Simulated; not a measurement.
# EuAl2Ge2 (P-3m1): equation of state, part 2 of 2

The steps go on from the part before.

### 4 Single point, PBE, collinear spin, ferromagnetic start, 22.06 Å³/atom (volume scaled by 0.98)

Input file input.yaml:

```yaml
crystal:
  lattice:
    - [4.1857172686, 0.0, 0.0]
    - [-2.0928586343, 3.6249374876, 0.0]
    - [0.0, 0.0, 7.2708710029]
  atoms:
    - { symbol: Eu, position: [0.0, 0.0, 0.0], spin: 7.0 }
    - { symbol: Ge, position: [0.6666666667, 0.3333333333, 0.7316] }
    - { symbol: Ge, position: [0.3333333333, 0.6666666667, 0.2684] }
    - { symbol: Al, position: [0.6666666667, 0.3333333333, 0.3617] }
    - { symbol: Al, position: [0.3333333333, 0.6666666667, 0.6383] }
hamiltonian:
  xc: pbe
  pseudopotentials: { kind: paw }
magnetization:
  spin_polarized: true
kpoints:
  mp_grid: { grid: [7, 7, 4] }
scf:
  occupations: { method: fermi_dirac, width: 0.05 }
output:
  forces: true
  stress: true
  eigenvalues: true
```

Started as:

```bash
> dft run input.yaml --threads 2 --pin off --max-ram 5120MiB --backend cpu --events-out ev --progress --plain --runs-dir out
```

Wall time 13 s (2 threads of Arm Neoverse V1, shared host); peak memory 0.53 GiB.

Results (log left out):

```
Free energy            : -18433.6032 eV
Pressure               : 1.3 GPa
Largest force          : 0.350 eV/Å
Band gap on the k mesh : none (metal or under the smearing width)
Net moment             : 6.88 μB per cell
Absolute moment        : 7.10 μB per cell
Site moments           : Eu +6.72; Ge -0.03; Al -0.01 μB
```

Caveat: spin-orbit coupling is left out, which moves the levels of the heavy elements; without U or exact exchange the f levels are misplaced, which can close gaps and shift moments and volumes.

### 5 Single point, PBE, collinear spin, ferromagnetic start, 22.51 Å³/atom

Edit input.yaml of step 4 so:

```diff
@@ -2,5 +2,5 @@
   lattice:
-    - [4.1857172686, 0.0, 0.0]
-    - [-2.0928586343, 3.6249374876, 0.0]
-    - [0.0, 0.0, 7.2708710029]
+    - [4.214, 0.0, 0.0]
+    - [-2.107, 3.6494310515, 0.0]
+    - [0.0, 0.0, 7.32]
   atoms:
```

Started as:

```bash
> dft run input.yaml --threads 2 --pin off --max-ram 5120MiB --backend cpu --events-out ev --progress --plain --runs-dir out
```

It took 13 s on 2 threads of Arm Neoverse V1, shared host; peak memory 0.54 GiB.

It converged, with:

* Free energy: -18433.6121 eV
* Pressure: 0.0 GPa
* Largest force: 0.341 eV/Å
* Band gap on the k mesh: none (metal or under the smearing width)
* Net moment: 6.88 μB per cell
* Absolute moment: 7.10 μB per cell
* Site moments: Eu +6.73; Ge -0.03; Al -0.01 μB

Caveat: spin-orbit coupling is left out, which moves the levels of the heavy elements; without U or exact exchange the f levels are misplaced, which can close gaps and shift moments and volumes.

### 6 Single point, PBE, collinear spin, ferromagnetic start, 22.96 Å³/atom (volume scaled by 1.02)

Edit input.yaml of step 5 so:

```diff
@@ -2,5 +2,5 @@
   lattice:
-    - [4.214, 0.0, 0.0]
-    - [-2.107, 3.6494310515, 0.0]
-    - [0.0, 0.0, 7.32]
+    - [4.2419080981, 0.0, 0.0]
+    - [-2.120954049, 3.6736001734, 0.0]
+    - [0.0, 0.0, 7.368478234]
   atoms:
```

Potentials or basis: built-in PAW.

Started as:

```bash
> dft run input.yaml --threads 2 --pin off --max-ram 5120MiB --backend cpu --events-out ev --progress --plain --runs-dir out
```

It took 12 s on 2 threads of Arm Neoverse V1, shared host; peak memory 0.53 GiB.

The run converged. Its results:

| Quantity | Value |
| --- | --- |
| Free energy | -18433.6041 eV |
| Pressure | -1.1 GPa |
| Largest force | 0.333 eV/Å |
| Band gap on the k mesh | none (metal or under the smearing width) |
| Net moment | 6.89 μB per cell |
| Absolute moment | 7.11 μB per cell |
| Site moments | Eu +6.74; Ge -0.03; Al -0.01 μB |

Caveat: spin-orbit coupling is left out, which moves the levels of the heavy elements; without U or exact exchange the f levels are misplaced, which can close gaps and shift moments and volumes.

### 7 Single point, PBE, collinear spin, ferromagnetic start, 23.41 Å³/atom (volume scaled by 1.04)

Edit input.yaml of step 6 so:

```diff
@@ -2,5 +2,5 @@
   lattice:
-    - [4.2419080981, 0.0, 0.0]
-    - [-2.120954049, 3.6736001734, 0.0]
-    - [0.0, 0.0, 7.368478234]
+    - [4.2694537277, 0.0, 0.0]
+    - [-2.1347268638, 3.6974553884, 0.0]
+    - [0.0, 0.0, 7.416326836]
   atoms:
@@ -24 +24,5 @@
   eigenvalues: true
+  write_density: true
+  write_potential: true
+  elf: true
+  volumetric_format: npy
```

Started as:

```bash
> dft run input.yaml --threads 2 --pin off --max-ram 5120MiB --backend cpu --events-out ev --progress --plain --runs-dir out
```

Run time: 15 s. Hardware: 2 threads of Arm Neoverse V1, shared host; peak memory 0.54 GiB.

Results (log left out):

| Property | Result |
| --- | --- |
| Free energy | -18433.5815 eV |
| Pressure | -2.1 GPa |
| Largest force | 0.327 eV/Å |
| Band gap on the k mesh | none (metal or under the smearing width) |
| Net moment | 6.89 μB per cell |
| Absolute moment | 7.11 μB per cell |
| Site moments | Eu +6.75; Ge -0.03; Al -0.01 μB |

Caveat: spin-orbit coupling is left out, which moves the levels of the heavy elements; without U or exact exchange the f levels are misplaced, which can close gaps and shift moments and volumes.

### 8 Single point, PBE, collinear spin, ferromagnetic start, 23.87 Å³/atom (volume scaled by 1.06)

Edit input.yaml of step 7 so:

```diff
@@ -2,5 +2,5 @@
   lattice:
-    - [4.2694537277, 0.0, 0.0]
-    - [-2.1347268638, 3.6974553884, 0.0]
-    - [0.0, 0.0, 7.416326836]
+    - [4.2966484337, 0.0, 0.0]
+    - [-2.1483242168, 3.7210066947, 0.0]
+    - [0.0, 0.0, 7.4635658601]
   atoms:
@@ -24,5 +24 @@
   eigenvalues: true
-  write_density: true
-  write_potential: true
-  elf: true
-  volumetric_format: npy
```

Started as:

```bash
> dft run input.yaml --threads 2 --pin off --max-ram 5120MiB --backend cpu --events-out ev --progress --plain --runs-dir out
```

Run time: 12 s. Hardware: 2 threads of Arm Neoverse V1, shared host; peak memory 0.54 GiB.

Results (log left out):

```yaml
Free_energy: -18433.5457 eV
Pressure: -3.0 GPa
Largest_force: 0.319 eV/Å
Band_gap_on_the_k_mesh: none (metal or under the smearing width)
Net_moment: 6.89 μB per cell
Absolute_moment: 7.11 μB per cell
Site_moments: Eu +6.76; Ge -0.03; Al -0.01 μB
```

Caveat: spin-orbit coupling is left out, which moves the levels of the heavy elements; without U or exact exchange the f levels are misplaced, which can close gaps and shift moments and volumes.

### 9 Equation of state, PBE, collinear spin, ferromagnetic start

Potentials or basis: built-in PAW.

This step only gathers the single runs of the series.

Results:

```yaml
Equilibrium_volume: 22.52 Å³/atom
Bulk_modulus_at_fixed_shape_and_positions: 59 GPa
Pressure_derivative_of_the_bulk_modulus: 5.2
```

Energy against volume, from the lowest point:
| volume (Å³/atom) | energy (meV/atom) |
| --- | --- |
| 21.164 | 17.18 |
| 21.614 | 7.34 |
| 22.064 | 1.77 |
| 22.514 | 0.00 |
| 22.965 | 1.59 |
| 23.415 | 6.12 |
| 23.865 | 13.29 |

Caveat: the cell was scaled at fixed shape and fractional positions, which overstates the stiffness of a crystal with free parameters, most of all of layers and chains; spin-orbit coupling is left out, which moves the levels of the heavy elements; without U or exact exchange the f levels are misplaced, which can close gaps and shift moments and volumes. The state reached can hang on the start; a lower one may exist.
